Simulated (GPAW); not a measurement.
Runs of GPAW 26.7.0 on Cu. Symmetry: I4/mmm, No. 139, tetragonal system. Conventional cell: a = 2.886 Å, b = 2.886 Å, c = 2.752 Å, α = 90.00°, β = 90.00°, γ = 90.00°. Cu (site symmetry 4/mmm) has 10 Cu at 2.46 to 2.75 Å as nearest neighbours. This isn't the form of Cu at room conditions, which is fcc.

```csv
task,level,potentials or basis,cell,optimizer,fmax,max steps,convergence,gap on the mesh (eV),pressure (GPa),relaxed volume (Å³/atom)
relaxation of cell and atoms,PBEsol+D3,"PAW data sets generated in the run's folder for this functional, pw",relaxed,BFGS,0.02 eV/Å,60,density=1e-05 forces=0.0001,none,0.0,(b)
relaxation of cell and atoms,PBEsol+D4,"PAW data sets generated in the run's folder for this functional, pw",relaxed,BFGS,0.02 eV/Å,60,density=1e-05 forces=0.0001,none,0.1,11.21
relaxation of cell and atoms,PBEsol+D3(BJ)+ATM,"PAW data sets generated in the run's folder for this functional, pw",relaxed,BFGS,0.02 eV/Å,60,density=1e-05 forces=0.0001,none,0.1,11.12
relaxation of cell and atoms,PBEsol+D3(BJ),"PAW data sets generated in the run's folder for this functional, pw",relaxed,BFGS,0.02 eV/Å,60,density=1e-05 forces=0.0001,none,0.0,10.99
relaxation of cell and atoms,PBEsol,"PAW data sets generated in the run's folder for this functional, pw",relaxed,BFGS,0.02 eV/Å,60,density=1e-05 forces=0.0001,none,0.0,(a)
```

Alike in all rows: no spin polarisation; k mesh 13 × 13 × 13; cutoff (eV) 600; smearing fermi-dirac 0.05 eV.

Estimate the missing entries.

(a) 11.50; (b) 10.98.

Caveats: with this Cu data set, volumes or pressures lay over 1.5 % or 2 GPa off other programs in two to four cells of ten; the real-space grid changes only in steps as the cell moves; pairwise dispersion overbinds metals, which lowers pressure and volume (some runs).

A gap of «none» marks a metal or a gap under the smearing width.

Time and hardware: 5 timed runs behind this needed 67 s to 1.7 min of wall time each (median 90 s), on one thread of Intel Xeon Platinum 8259CL (Skylake/Cascade Lake). Among them: PBEsol cell relaxation, 67 s; PBEsol+D4 cell relaxation, 90 s; PBEsol+D3 cell relaxation, 95 s; PBEsol+D3(BJ) cell relaxation, 1.7 min. This isn't a like-for-like benchmark. The hosts were shared with other jobs.
